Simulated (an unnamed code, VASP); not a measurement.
# Cd4Te3Se (CdSe0.29Te0.71, zincblende): VASP beside the unnamed code, part 2 of 2

Aim: how closely do two programs agree when they are given the same cell, functional and k mesh? The cell is invented: As first built, before any earlier steps moved the atoms or strained the cell (in the runner's words): 1x1x1 conventional cells of the CdTe type (8 atoms: 1 Se, 4 Cd, 3 Te); Te/Se share their sites, the best of 600 random draws by like-pair counts in two shells; start lattice by linear mixing of the end members' cells; atoms moved at random by 0.02 A. It may not be a known or stable phase. The cell is taken from a series of runs on this material, whose earlier steps may have relaxed, scaled, displaced or heated it; both programs get it as it stands.

VASP 6.6.1 and the unnamed code.

So far. Step 2 (VASP: single point, HSE06): The k-mesh is coarse for exact exchange; levels may shift by about 0.1 eV on a finer one.

## Step 3: unnamed code: single point, HSE06

Level of this step: the unnamed code beside VASP: Kohn-Sham DFT, plane waves, HSE06 (unnamed code).

The unnamed code runs on its default PAW (the set named soft_2) files.

The same cell, functional, mesh and smearing now go to the unnamed code, which takes its cutoff from its data sets.

input.yaml reads:

```yaml
crystal:
  lattice:
    - [6.51905, 0.00131, 0.00102]
    - [0.00131, 6.51097, 0.00076]
    - [0.00102, 0.00076, 6.51932]
  atoms:
    - { symbol: Se, position: [0.24877, 0.25055, 0.75021] }
    - { symbol: Cd, position: [0.00775, 0.00924, 0.99211] }
    - { symbol: Cd, position: [0.00722, 0.49211, 0.50894] }
    - { symbol: Cd, position: [0.49024, 0.00908, 0.509] }
    - { symbol: Cd, position: [0.49028, 0.4917, 0.99137] }
    - { symbol: Te, position: [0.24919, 0.75035, 0.25037] }
    - { symbol: Te, position: [0.7488, 0.2506, 0.25042] }
    - { symbol: Te, position: [0.74899, 0.75076, 0.75063] }
kpoints:
  mp_grid: { grid: [2, 2, 2] }
hamiltonian:
  xc: hse06
scf:
  occupations: { method: fermi_dirac, width: 0.01 }
output:
  forces: true
  eigenvalues: true
```

Run with:

```sh
> dft run input.yaml --threads 4 --pin off --max-ram 15360MiB --backend cpu --events-out ev --progress --plain --runs-dir out
```

Numbers of over 12 decimals in the logs are rounded to 6 here.

What it wrote:

```text
Engine: dft, aarch64-unknown-linux-gnu
Pseudopotentials: kind: paw
Pseudopotential: Se, paw, valence charge 16, recommended cutoff 420 eV (normal), Se.paw
Pseudopotential: Cd, paw, valence charge 20, recommended cutoff 420 eV (normal), Cd.paw
Pseudopotential: Te, paw, valence charge 16, recommended cutoff 420 eV (normal), Te.paw
Functional definition: HSE06
  parameter a = 0.25
  parameter omega = 0.11/bohr
  exchange = pbe_x - a*pbe_x_sr(omega) + a*exact_x_sr(omega)
  correlation = pbe_c
Crystal: 8 atoms, lattice volume = 276.715 Å³
Basis set: ecut = 420 eV, 5449 PW (Γ), exchange–correlation on 90×90×90 points (8 copies of the dense FFT grid, shifted against one another)
Bands: 87, of which v1, the nominal top of the filled ones, is band 72 counted from 1 (71 counted from 0)
Symmetry: 1 space group operations
Space group: P1 (ITA 1), of the structure as read, at distance tolerance 6.5e-5 Å
k-points: 8
Non-local potential: Se, projectors of the file, l = 0: 2, l = 1: 2, l = 2: 3, l = 3: 1
Non-local potential: Cd, projectors of the file, l = 0: 3, l = 1: 2, l = 2: 2, l = 3: 1
Non-local potential: Te, projectors of the file, l = 0: 2, l = 1: 2, l = 2: 2, l = 3: 2
PAW form: soft (Blöchl's): semilocal exchange-correlation on the pseudo side does not see the compensation charge
PAW frozen core: Se, regenerated for the run's functional, and the local potential with it (the file was generated under x = pbe(κ = 0.804, μ = 0.219515), c = pbe(β = 0.066725))
PAW frozen core: Cd, regenerated for the run's functional, and the local potential with it (the file was generated under x = pbe(κ = 0.804, μ = 0.219515), c = pbe(β = 0.066725))
PAW frozen core: Te, regenerated for the run's functional, and the local potential with it (the file was generated under x = pbe(κ = 0.804, μ = 0.219515), c = pbe(β = 0.066725))
PAW one-centre angular grid: Se, 590 points (default); XC on 64 Gauss nodes
PAW one-centre angular grid: Cd, 590 points (default); XC on 64 Gauss nodes
PAW one-centre angular grid: Te, 590 points (default); XC on 64 Gauss nodes
Initial density: superposition of atomic densities (neutral atoms: chi_scale 0, normalization atom), corrected by the library's trained network
Initial wavefunctions: pseudopotential atomic-orbital guess
Functional: x = pbe(κ = 0.804, μ = 0.219515), c = pbe(β = 0.066725), warm-up for x = pbe(κ = 0.804, μ = 0.219515) + 0.25 (exact − pbe) at short range (hse, ω = 0.207870 Å⁻¹), c = pbe(β = 0.066725); HSE06 as pw.x's `hse` composes it (authors' and Libxc's form: `xc: wpbeh`)
SCF iter   1: F=—  HF=-59430.479163 eV  |F-HF|=—  |Δ(HF+E_count)|=         —  Δρ=9.84e-4  dr2=4.84e-3  ethr=1.77e-3  ⟨swp⟩=8.8  Hψ=2890  notcnv=0
preconditioner: auto → none  [insulator: Δε(μ)=0.455 eV  Ē_g=11.169 eV  σ=0.010 eV  W_gap=1.00  n_scr=80 (ndim 8)  ℏωp=18.9 eV  f_vac=0.208  D(μ)=0.00/eV (n_scr^D=0)]
SCF iter   2: F=—  HF=-59430.480240 eV  |F-HF|=—  |Δ(HF+E_count)|=   1.08e-3  Δρ=4.64e-4  dr2=1.25e-3  ethr=3.36e-6  ⟨swp⟩=7.5  Hψ=2327  notcnv=0  defer=14
iter 3 solved again at ethr=5.89e-8 eV; its pass at ethr=8.70e-7 eV (dr2=8.49e-5 eV) is discarded
SCF iter   3: F=—  HF=-59430.480147 eV  |F-HF|=—  |Δ(HF+E_count)|=   9.38e-5  Δρ=1.64e-4  dr2=8.42e-5  ethr=5.89e-8  ⟨swp⟩=3.1  Hψ=2968  notcnv=0  defer=1
SCF iter   4: F=-59430.480377 eV  HF=-59430.480322 eV  |F-HF|=5.50e-5  |Δ(HF+E_count)|=   1.75e-4  Δρ=7.44e-5  dr2=1.25e-5  ethr=5.85e-8  ⟨swp⟩=3.1  Hψ=1458  notcnv=0  defer=1
SCF 1 stopped early in 4 iterations: F = -59430.480377 eV  dr2 = 1.25e-5
  greatest PAW one-centre occupation: 1.000 electrons in one spin orbital (limit 2), on the Cd atom at site 3 (counted from 0), in its partial waves of l = 0
Initial density: handed on by an earlier stage of this run
Initial wavefunctions: those handed on with the density
Functional: x = pbe(κ = 0.804, μ = 0.219515) + 0.25 (exact − pbe) at short range (hse, ω = 0.207870 Å⁻¹), c = pbe(β = 0.066725); HSE06 as pw.x's `hse` composes it (authors' and Libxc's form: `xc: wpbeh`)
Exchange kernel: α = 0.2500, screened, ω = 0.2079 Å⁻¹, Wigner–Seitz truncation, v(0) = 1002.1803 eV·Å³, q-mesh 2×2×2, nearest image of the exchange supercell L = 13.02 Å, pair-density grid 30×30×30, without the augmentation charges, whose exchange is taken in its separable form by FFT convolution over the k-point mesh (sized by the pseudopotential files, 45×45×45 at the most), smooth part of the exact exchange by density-matrix convolution
Frozen-core exchange: fock
SCF iter   1: F=—  HF=-59460.740309 eV  |F-HF|=—  |Δ(HF+E_count)|=         —  Δρ=5.64e-3  dr2=6.83e-2  ethr=8.71e-8  ⟨swp⟩=12.0  Hψ=3674  notcnv=0
[...]
SCF iter   7: F=-59460.751703 eV  HF=-59460.751703 eV  |F-HF|=4.97e-8  |Δ(HF+E_count)|=   3.66e-6  Δρ=1.00e-5  dr2=6.66e-6  ethr=7.49e-9  ⟨swp⟩=3.0  Hψ=1368  notcnv=0
SCF 2 stopped early in 7 iterations: F = -59460.751703 eV  dr2 = 6.66e-6
  Residual-converged pass: ⟨swp⟩=4.0  Hψ=1960  notcnv=0  max |occ|·‖R‖ = 5.5e-6 eV (tolerance 6.7e-6 eV)  dr2=6.68e-6  dr2_onsite=2.74e-8  max |Δocc| = 0.0e0
  greatest PAW one-centre occupation: 1.000 electrons in one spin orbital (limit 2), on the Cd atom at site 4 (counted from 0), in its partial waves of l = 1
hybrid outer 1: dexx = +3.741e-2 eV, tail = 2.87e-4 eV
Exchange kernel: α = 0.2500, screened, ω = 0.2079 Å⁻¹, Wigner–Seitz truncation, v(0) = 1002.1803 eV·Å³, q-mesh 2×2×2, nearest image of the exchange supercell L = 13.02 Å, pair-density grid 30×30×30, without the augmentation charges, whose exchange is taken in its separable form by FFT convolution over the k-point mesh (sized by the pseudopotential files, 45×45×45 at the most), smooth part of the exact exchange by density-matrix convolution
Frozen-core exchange: fock
SCF iter   1: F=—  HF=-59460.752202 eV  |F-HF|=—  |Δ(HF+E_count)|=         —  Δρ=4.78e-5  dr2=3.44e-6  ethr=9.98e-7  ⟨swp⟩=6.6  Hψ=1557  notcnv=0
preconditioner: auto → none  [insulator: Δε(μ)=1.327 eV  Ē_g=12.968 eV  σ=0.010 eV  W_gap=1.00  n_scr=80 (ndim 8)  ℏωp=18.9 eV  f_vac=0.210  D(μ)=0.00/eV (n_scr^D=0)]
SCF iter   2: F=—  HF=-59460.752203 eV  |F-HF|=—  |Δ(HF+E_count)|=   1.01e-6  Δρ=1.79e-5  dr2=8.05e-7  ethr=2.24e-9  ⟨swp⟩=4.0  Hψ=2074  notcnv=0
SCF iter   3: F=—  HF=-59460.752203 eV  |F-HF|=—  |Δ(HF+E_count)|=   1.60e-7  Δρ=8.18e-6  dr2=2.30e-7  ethr=4.09e-10  ⟨swp⟩=3.1  Hψ=1493  notcnv=0  defer=1
SCF iter   4: F=—  HF=-59460.752204 eV  |F-HF|=—  |Δ(HF+E_count)|=   1.17e-6  Δρ=3.22e-6  dr2=3.61e-8  ethr=4.10e-11  ⟨swp⟩=5.8  Hψ=2339  notcnv=0
SCF iter   5: F=—  HF=-59460.752204 eV  |F-HF|=—  |Δ(HF+E_count)|=   1.10e-8  Δρ=1.04e-6  dr2=5.29e-9  ethr=2.06e-11  ⟨swp⟩=3.9  Hψ=1429  notcnv=0
SCF iter   6: F=-59460.752204 eV  HF=-59460.752204 eV  |F-HF|=3.27e-10  |Δ(HF+E_count)|=   1.28e-9  Δρ=4.31e-7  dr2=1.30e-9  ethr=4.28e-12 (applied; sched 3.06e-12)  ⟨swp⟩=3.0  Hψ=1517  notcnv=0
SCF 3 converged in 6 iterations: F = -59460.752204 eV  dr2 = 1.30e-9
  Residual-converged pass: ⟨swp⟩=3.0  Hψ=1462  notcnv=0  max |occ|·‖R‖ = 8.3e-7 eV (tolerance 8.9e-7 eV)  dr2=1.31e-9  dr2_onsite=1.41e-10  max |Δocc| = 0.0e0
  greatest PAW one-centre occupation: 1.001 electrons in one spin orbital (limit 2), on the Cd atom at site 1 (counted from 0), in its partial waves of l = 1
hybrid outer 2: dexx = +1.755e-6 eV, tail = 1.35e-7 eV, Δε = 3.02e-3 eV (about 1.07e-4 eV left of the loop's levels), ΔF = 3.73e-3 eV/Å (tail 1.06e-3)
Exchange kernel: α = 0.2500, screened, ω = 0.2079 Å⁻¹, Wigner–Seitz truncation, v(0) = 1002.1803 eV·Å³, q-mesh 2×2×2, nearest image of the exchange supercell L = 13.02 Å, pair-density grid 30×30×30, without the augmentation charges, whose exchange is taken in its separable form by FFT convolution over the k-point mesh (sized by the pseudopotential files, 45×45×45 at the most), smooth part of the exact exchange by density-matrix convolution
Frozen-core exchange: fock
SCF iter   1: F=—  HF=-59460.752204 eV  |F-HF|=—  |Δ(HF+E_count)|=         —  Δρ=1.43e-6  dr2=3.70e-9  ethr=4.68e-10  ⟨swp⟩=10.4  Hψ=1760  notcnv=0
SCF iter   2: F=-59460.752204 eV  HF=-59460.752204 eV  |F-HF|=4.37e-11  |Δ(HF+E_count)|=  1.67e-10  Δρ=3.45e-7  dr2=2.59e-10  ethr=4.62e-12 (applied; sched 2.45e-12)  ⟨swp⟩=4.0  Hψ=1623  notcnv=0
SCF 4 converged in 2 iterations: F = -59460.752204 eV  dr2 = 2.59e-10
  Residual-converged pass: ⟨swp⟩=3.0  Hψ=1427  notcnv=0  max |occ|·‖R‖ = 8.0e-7 eV (tolerance 1.0e-6 eV)  dr2=2.60e-10  dr2_onsite=2.23e-11  max |Δocc| = 0.0e0
hybrid outer 3: dexx = +1.877e-9 eV, tail = 6.17e-10 eV, Δε = 2.06e-4 eV (about 2.29e-5 eV left of the loop's levels), ΔF = 1.42e-4 eV/Å (tail 8.21e-5)
hybrid SCF converged: 3 outer / 15 inner (+4 warm-up), last move |dexx| = 1.88e-9 eV, tail = 6.17e-10 eV
Stability not checked: this state was not tested for a lower state beside it, because the functional holds exact exchange (a hybrid, or Hartree-Fock), whose exchange loop this test does not read (fock_operator; see scf.lower_state_search)
Free energy (F): -59460.752204 eV
Frozen-core exchange: fock
Harris-Foulkes:  -59460.752204 eV  (|F-HF|=4.37e-11)
Internal energy: -59460.752204 eV  (E = F + TS)
E sigma→0 (E₀):  -59460.752204 eV
Fermi energy:    6.838951 eV
--- Per-component energies (eV) ---
  E_band       = -3732.655939
  E_kinetic    = 2678.740057
  E_local      = -23265.763973  (includes V_loc(G=0)·N_el)
  E_nonlocal   = -1392.944439
  E_hartree    = 11513.312448
  E_xc         = -945.983757
  E_vxc        = -1028.699414  (∫ρ·V_xc dr)
  E_exx        = -556.716899  (= α·E_x^exact, valence–valence)
  E_paw        = -31946.088670  (= ΣΔE_a)
  E_vpaw       = -2637.178100  (= ΣTr[D̂ρ^β])
  E_aug_tail   = -0.001097  (compensation charges beyond the density's cutoff)
  E_ewald      = -15541.284745
  E_core_change = -4.021129  (= ΣΔE_core)
  E_smearing   = -0.000000  (= −TS)
  E_closure    = 0.000000  (closes the sum)
  Σ components = -59460.752204   (vs F -59460.752204, Δ=0.00e0)
--- Forces (eV/Å), atoms counted from 1 ---
  atom   1  Se    -0.00003926     0.00019893     0.00214671
  atom   2  Cd    -0.00507666    -0.00531131     0.00231984
  atom   3  Cd    -0.00253235     0.00388407    -0.00537472
  atom   4  Cd     0.00519214    -0.00450885    -0.00449893
  atom   5  Cd     0.00401546     0.00381891     0.00513127
  atom   6  Te    -0.00381155     0.00154601     0.00121503
  atom   7  Te     0.00157295    -0.00000192     0.00023139
  atom   8  Te     0.00069549     0.00039197    -0.00118413
  max |Σ_I F_I| component: 1.78e-5 eV/Å
--- Band table (eV; the first three rows and the last of 8) ---
  k-point 0: bands = [... 68 lower, 4.4707, 6.1663, 6.1677, 6.1713, 7.4983, 9.6345, 9.6372, 9.8339, ... 11 higher]
  k-point 1: bands = [... 68 lower, 4.9560, 4.9579, 5.3234, 5.3261, 9.8974, 9.9403, 10.3553, 10.4700, ... 11 higher]
  k-point 2: bands = [... 68 lower, 4.9527, 4.9545, 5.3195, 5.3215, 9.8943, 9.9414, 10.3499, 10.4677, ... 11 higher]
  k-point 7: bands = [... 68 lower, 5.5580, 5.5583, 5.6755, 5.6821, 8.3288, 9.0525, 9.0534, 9.0567, ... 11 higher]
```

The job ended after 74 s (4 threads of Arm Neoverse V1, shared host; peak memory 3.7 GiB).

The column dr2 measures how far the density is from self-consistency, as an energy; F and HF (Harris–Foulkes) agree once it is small.

## Step 4: Differences

Known differences besides the potentials themselves: exact exchange at q = 0 is treated differently, which shows on coarse meshes; VASP keeps PBE cores, the unnamed code makes them for the functional; the data sets hold 144 valence electrons in the unnamed code (on its default PAW (the set named soft_2) files) and 72 in VASP; the cutoff is 420 eV in the unnamed code and 400 eV in VASP; VASP takes a coarser grid for exact exchange (PRECFOCK = Fast). Total energies have different zeros and are not compared.

The two programs side by side:

```tsv
quantity	unnamed code	VASP	difference
gap on the k mesh (eV)	1.327	1.275	+0.052
```

The largest component of a force difference here is 9 meV/Å. A gap on the mesh is an upper bound, since the band edges may lie between its points.

## Step 5: What came out

* difference in gap on the k mesh (single point, HSE06): 0.052 eV

In words: The difference in gap on the k mesh is 0.052 eV (single point, HSE06), within the 0.08 eV picked in this series as the mark of a large difference. The data sets hold unlike numbers of valence electrons (144 in the unnamed code and 72 in VASP), so part of the differences may come from the potentials. Such differences can come from data sets, numerical settings and the points named under the comparisons, not from the functional's error against experiment.

[Lines on the potential files, build, host, timing and source positions are cut from VASP's logs without a mark.]

[Logs are printed without paths, hosts, clocks, repeated set-up lines and the standing remarks that a program may print on its own settings, such as how far it seeks lower states.]

[Hosts, paths, dates, database ids (printed as entryN), source tags and the programs' standing remarks are cut or masked in the printed files.]

[VASP runs that did not converge can be left out without a line of their own.]
